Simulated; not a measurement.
YbSe: levels with and without spin–orbit coupling

```yaml
crystal:
  lattice:
    - [0.00000, 2.93350, 2.93350]
    - [2.93350, 0.00000, 2.93350]
    - [2.93350, 2.93350, 0.00000]
  atoms:
    - { symbol: Yb, position: [0.00000, 0.00000, 0.00000] }
    - { symbol: Se, position: [0.50000, 0.50000, 0.50000] }
```

Atoms are numbered in the order listed.

The cell is COD entry 1010894, as deposited and not checked against the literature; nothing was relaxed. It is an old determination, and later ones may differ.

Where the f shell is localised, expect the real compound to differ from this run without U.

Levels of theory: DFT, PBE, all-electron LAPW, scalar-relativistic; DFT, PBE, all-electron LAPW, Dirac equation with spin-orbit coupling.

Settings: a Γ-centred 11×11×11 k mesh, Fermi–Dirac smearing of 0.08 eV, basis error target 0.25 meV/atom, no spin polarisation.

Levels between -4 and 2 eV, each run counted from its own valence-band top where it has a gap, else its Fermi level. Scalar levels are listed once for both spins; with the coupling every spinor state is counted. Levels near the edges of the range can cross them.

At Γ (0.000, 0.000, 0.000) the scalar-relativistic levels are -2.58 (×3), -0.51, -0.42 (×3), -0.16 (×3), 0.59, 1.47 (×3). What are they with spin–orbit coupling?

-3.07 (×2), -2.73 (×4), -1.68 (×2), -1.38 (×4), -0.36 (×2), -0.20 (×4), -0.10 (×2), 0.37 (×2), 1.18 (×4), 1.32 (×2).

At L (0.500, 0.500, 0.500) the scalar-relativistic levels are -3.80 (×2), -0.54, -0.50 (×2), -0.45 (×2), -0.42, -0.41. What are they with spin–orbit coupling?

-3.91 (×2), -1.70 (×2), -1.69 (×2), -1.68 (×2), -0.40 (×2), -0.37 (×2), -0.36 (×2), -0.33 (×2).

At K (0.375, 0.375, 0.750) the scalar-relativistic levels are -3.59, -0.52, -0.48, -0.48, -0.46 (×2), -0.43, -0.38, 0.95. What are they with spin–orbit coupling?

-3.78 (×2), -1.69 (×2), -1.68 (×2), -1.65 (×2), -0.39 (×2), -0.36 (×4), -0.31 (×2), 0.72 (×2).

Timing: of two timed runs behind this (inputs of 2 atoms), the shorter took 24 s of wall time and the longer 8.6 min, on one thread of Intel Xeon Platinum 8259CL (Skylake/Cascade Lake), where recorded. Launch command of the longer: `dft run input.yaml --threads 1 --pin off --max-ram 3072MiB --backend cpu --events-out ev --progress --plain --runs-dir out`. Some hosts were shared, so the times are rough. The program was a development build.
